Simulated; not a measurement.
Level of theory: DFT PBE, scalar-relativistic, plane waves, PAW. All cells share a 420 eV cutoff and Γ-centred k meshes spaced about 0.3 Å⁻¹ or finer (0.25 for metals, 2π included). No spin polarisation.

This relaxed SiMo3 cell comes from a structure search over trial cells.

```yaml
crystal:
  lattice:
    - [4.90639, 0.00000, 0.00000]
    - [0.00000, 4.90639, 0.00000]
    - [0.00000, 0.00000, 4.90639]
  atoms:
    - { symbol: Si, position: [0.50000, 0.50000, 0.50000] }
    - { symbol: Si, position: [0.00000, 0.00000, 0.00000] }
    - { symbol: Mo, position: [0.00000, 0.50000, 0.75000] }
    - { symbol: Mo, position: [0.00000, 0.50000, 0.25000] }
    - { symbol: Mo, position: [0.50000, 0.25000, 0.00000] }
    - { symbol: Mo, position: [0.50000, 0.75000, 0.00000] }
    - { symbol: Mo, position: [0.25000, 0.00000, 0.50000] }
    - { symbol: Mo, position: [0.75000, 0.00000, 0.50000] }
```

**Question.** Does it survive phonon and random-displacement tests?

**Answer.** As far as tested, yes. The phonons on a 2×2×2 q mesh of the computed 8-atom cell show no imaginary mode. (Phonon run: 6×6×6 k mesh, Gaussian smearing of 0.10 eV.) After random moves of the atoms it relaxes back. The optical modes at Γ run from 134 to 326 cm⁻¹, and the highest mode on the mesh lies at 337 cm⁻¹. The cell is of the A15 type. Around Si lie 12 Mo at 2.74 Å; Mo has 2 Mo at 2.45 Å, 4 Si at 2.74 Å and 8 Mo at 3.00 Å. It has the structure into which a cell as deposited in COD relaxes.

Phonons of metals hang on the k mesh and the smearing.

Wall-clock times, where recorded: PBE cell relaxation (2 runs, 8 atoms), 53 to 58 s each on one thread; PBE phonon run, 6.5 min on 3 threads. They ran on Intel Xeon at 2.7 GHz. Launch command of the longest: `dft run input.yaml --threads 3 --pin off --max-ram 7680MiB --backend cpu --events-out ev --progress --plain --runs-dir out`. The times give a sense of scale, and aren't a controlled comparison. The hosts were shared, and the program was a development build.
